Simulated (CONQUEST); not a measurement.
The system is AlAs.

```
As Al
1.0
     4.00279    0.00000    0.00000
     0.00000    4.00279    0.00000
     0.00000    0.00000    5.66080
As Al
2 2
Direct
  0.00000 0.50000 0.25000
  0.50000 0.00000 0.75000
  0.00000 0.00000 0.00000
  0.50000 0.50000 0.50000
```

| Item | Value |
| --- | --- |
| Program | CONQUEST 1.3 |
| Task | single point |
| Functional | PBE |
| Potentials or basis | PseudoDojo NC PBE, SZP, grid cutoff 120 Ha |
| k mesh | 7 × 7 × 5 |
| Occupations | fermi-dirac, width 0.05 eV |
| Spin | no spin polarisation |

On this cell: pressure 6.4 GPa; largest force zero by symmetry; band gap on the k mesh 1.53 eV.

The same run follows on a disturbed copy (atoms moved at random, drawn with an rms of 0.05 Å):

```xyz
4
Lattice="4.0028 0.0000 0.0000 0.0000 4.0028 0.0000 0.0000 0.0000 5.6608" Properties=species:S:1:pos:R:3 pbc="T T T"
As    1.9502    3.9937    4.2431
As    3.9516    1.9923    1.4127
Al    1.9962    2.0192    2.7889
Al    3.9976    0.0178    5.6193
```

What changes?

The energy moves by +12.5 meV/atom; pressure 6.6 GPa; largest force 0.785 eV/Å; band gap on the k mesh 1.35 eV.

Forces on the atoms (eV/Å):
```
As   0.579  0.258 -0.462
As   0.579  0.258 -0.462
Al  -0.576 -0.268  0.461
Al  -0.576 -0.268  0.461
```

Caveats: the atomic basis is small; an odd mesh through Γ misses points on the zone boundary, where band edges often lie; the basis of atomic orbitals isn't converged, which shifts pressures, moduli and gaps; the run breaks the cell's symmetry a little (some runs); the box holds several primitive cells, so bands are folded and the points are those of the box's own zone (some runs).

Time and hardware: two timed runs behind this (PBE single point) needed 24 s of wall time each, on one thread of Intel Xeon Gold 6455B (Sapphire Rapids). Launch command: `Conquest`. The hosts were shared, so the times are rough.
